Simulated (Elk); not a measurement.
**Pb: Kohn–Sham core eigenvalues**

```
Pb
1.0
     3.47159    0.00000    0.00000
    -1.73580    3.00649    0.00000
     0.00000    0.00000    5.99739
Pb
2
Cartesian
  0.0000 2.0043 1.4993
  1.7358 1.0022 4.4980
```

Atoms are numbered in the order listed.

Structure from Materials Project entry mp-20745 (possibly hypothetical), not relaxed further.

The calculation used DFT, PBE, all-electron APW+lo, Dirac cores, scalar-relativistic bands (Elk 11.2.3 with local patches).

The runs use a Γ-centred 11×11×6 k mesh, Fermi–Dirac smearing of 0.0272 eV, R·Kmax = 8 on the mean sphere radius, lmax = 10, no spin polarisation; no run of a second program bears this one out, and levels, gaps and moments can depend on Elk's basis and start.

Levels are Kohn–Sham eigenvalues in eV below the Fermi level. Cores are solved by the Dirac equation on point nuclei, without Breit or QED terms; the bands are scalar-relativistic. These are initial-state values: measured binding energies are usually larger (except deep s levels of the heaviest atoms), while splittings and shifts carry over better.

Question: List the core levels of Pb1.

Answer: 1s 87977.7, 2s 15718.3, 2p1/2 15092.3, 2p3/2 12902.4, 3s 3769.5, 3p1/2 3487.5, 3p3/2 2998.9, 3d3/2 2536.4, 3d5/2 2432.5, 4s 850.11, 4p1/2 728.14, 4p3/2 608.53, 4d3/2 410.14, 4d5/2 387.83, 4f5/2 131.05, 4f7/2 126.01, 5s 139.50, 5p1/2 97.93, 5p3/2 75.58.

Question: What are the spin–orbit splittings of the core shells of Pb1?

Answer: 2p 2189.9 eV, 3p 488.6 eV, 3d 103.9 eV, 4p 119.6 eV, 4d 22.3 eV, 4f 5.0 eV, 5p 22.4 eV.

Shifts from these values (positive: deeper below the Fermi level) under changes of the run:

```
               change  Pb1 1s (eV)  Pb1 5p3/2 (eV)
    functional revPBE            ?               ?
volume scaled by 0.95        -0.01            0.00
```

Question: Fill in "Pb1 1s (eV)" for the row "functional revPBE".

Answer: +2.06.

Question: Give the missing entry: row "functional revPBE", column "Pb1 5p3/2 (eV)".

Answer: +0.05.

Time and hardware: 3 timed runs behind this (inputs of 2 atoms) needed 26 s to 1.8 min of wall time each, on one thread (processor not recorded). Launch command of the longest: `OMP_NUM_THREADS=1 elk`.
